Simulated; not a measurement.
The system is Cu3SbS4.

```
CELL_PARAMETERS angstrom
-2.69555 2.69555 5.38165
2.69555 -2.69555 5.38165
2.69555 2.69555 -5.38165
ATOMIC_POSITIONS crystal
Sb 0.00000 0.00000 0.00000
Cu 0.50000 0.50000 0.00000
Cu 0.75000 0.25000 0.50000
Cu 0.25000 0.75000 0.50000
S 0.87469 0.38315 0.00000
S 0.12531 0.12531 0.50846
S 0.38315 0.87469 0.00000
S 0.61685 0.61685 0.49154
```

Base run:

- Program: an electronic-structure code
- Functional: PBE
- Potentials or basis: built-in PAW
- Cutoff: 420 eV (not typed: the program's choice for these potentials)
- k mesh: 5 × 5 × 5
- Occupations: fermi-dirac, width 0.05 eV
- Spin: no spin polarisation
- Hubbard terms: Cu d U = 8 eV

Its results: band gap on the k mesh 0.54 eV, direct; pressure 3.5 GPa; largest force 0.035 eV/Å.

After a change of settings the same cell gave: band gap on the k mesh 0.22 eV, direct; pressure 2.7 GPa; largest force 0.345 eV/Å. Which change was it?
A. hubbard terms from Cu d U = 8 eV to Cu d U = 4 eV
B. hubbard terms from Cu d U = 8 eV to none; hubbard projectors from ortho-atomic (the default) to none
C. hubbard terms from Cu d U = 8 eV to Cu d U = 6 eV

A.

Caveats: odd divisions of the mesh miss points on the zone boundary, where band edges often lie, so the gap on the mesh can be too wide; spin-orbit coupling is left out, which moves the levels of the heavy elements.

Wall time of the runs with 8 atoms in the input: PBE single point, 4.3 s; PBE+U single point (6 runs), 6 to 7.2 s each. They ran on 4 threads of Arm Neoverse V2. Launch command: `dft run input.yaml --threads 4 --pin off --max-ram 11264MiB --backend cpu --events-out ev --progress --plain --runs-dir out`. Each time covers all that its run computed. The hosts were shared, and the program was a development build.
